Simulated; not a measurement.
A plane-wave DFT run (scalar-relativistic PAW potentials unless the input names others): input and command.

```yaml
crystal:
  lattice:
    - [-2.7527783805, 0.0, 0.0]
    - [-1.3763891902, -2.3839760085, 0.0]
    - [-2.0645837854, -1.1919880043, 13.0526246344]
  atoms:
    - { symbol: Os, position: [-0.1250083333, -0.1250083333, 0.9166833333] }
    - { symbol: Os, position: [0.208325, 0.208325, 0.2500166667] }
    - { symbol: Os, position: [0.0416583333, 0.0416583333, 0.58335] }
    - { symbol: Os, position: [0.6249916667, 0.6249916667, 0.08335] }
    - { symbol: Os, position: [0.458325, 0.458325, 0.4166833333] }
    - { symbol: Os, position: [0.2916583333, 0.2916583333, 0.7500166667] }
basis:
  ecutwfc: 420
kpoints:
  mp_grid: { grid: [24, 24, 5] }
hamiltonian:
  xc: pbe
scf:
  occupation: { method: gaussian, width: 0.15 }
  max_iter: 100
output:
  forces: true
  eigenvalues: true
  stress: true
```

```bash
dft run input.yaml --threads 2 --pin off --max-ram 5120MiB --backend cpu --events-out ev --progress --plain --runs-dir out
```

What is wrong with this input?

The program refuses it, because of a misspelt key (the key scf.occupations typed as occupation). With the key spelt rightly it is accepted.

Abridged log:
```
Error: YAML parse error: error: line 20 column 3: unknown field `occupation`, expected one of max_iter, algorithm, n_extra_bands, self_checks, convergence, lower_state_search, omitted_lower_state_checks, lower_solution_reach, mixing, occupations, eigensolver, initial_density, exx
  --> <input>:20:3
   |
18 |   xc: pbe
19 | scf:
20 |   occupation: { method: gaussian, width: 0.15 }
   |   ^ unknown field `occupation`, expected one of max_iter, algorithm, n_extra_bands, self_checks, convergence, lower_state_search, omitted_lower_state_checks, lower_solution_reach, mixing, occupations, eigensolver, initial_density, exx
21 |   max_iter: 100
22 | output:
   |
```